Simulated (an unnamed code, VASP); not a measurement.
## Two plane-wave programs on GaP

```
Ga P
1.0
     3.85482    0.00000    0.00000
    -1.92741    3.33837    0.00000
     0.00000    0.00000    5.78456
Ga P
2 2
Direct
  0.66667 0.33333 0.47637
  0.33333 0.66667 0.97637
  0.66667 0.33333 0.89763
  0.33333 0.66667 0.39763
```

Alike in both runs: task single point; functional PBE; k mesh 9 × 9 × 4; occupations gaussian, width 0.02 eV; no spin polarisation.

|  | VASP | unnamed code |
| --- | --- | --- |
| version | VASP 6.6.1 | unnamed code |
| potentials or method | VASP PAW PBE potentials, release 64 (Ga_d, P) | scalar-relativistic, plane waves, PAW |
| plane-wave cutoff (eV) | 520 | 420 |
| valence electrons in the cell | 36 | 36 |

|  | VASP | unnamed code | unnamed code less VASP |
| --- | --- | --- | --- |
| gap on the k mesh at the Fermi level (eV) | none | none | - |
| pressure (GPa) | 11.0 | 11.1 | +0.08 |
| largest component of the traceless stress (GPa) | 0.93 | 0.83 | -0.097 |
| rms of the force components (eV/Å) | 0.767 | 0.771 | +0.0032 |

Atom by atom the forces differ by 0.003 eV/Å (rms over components). A gap of «none» marks a metal or a gap that the smearing closes.

Caveats: forces of over 1 eV/Å show positions far from the minimum, so gaps and moduli don't describe the material at rest.

How long it took:

- unnamed code: 3.5 s of wall time on 1 thread (processor not recorded), started by `dft run input.yaml --threads 1 --pin off --max-ram 1331MiB --backend cpu --events-out ev --progress --plain --runs-dir out`.

Each time is that of a single run on a shared host, so it is rough. A run may also have computed things that aren't shown. The unnamed code was a development build. These times show the scale of the cost.
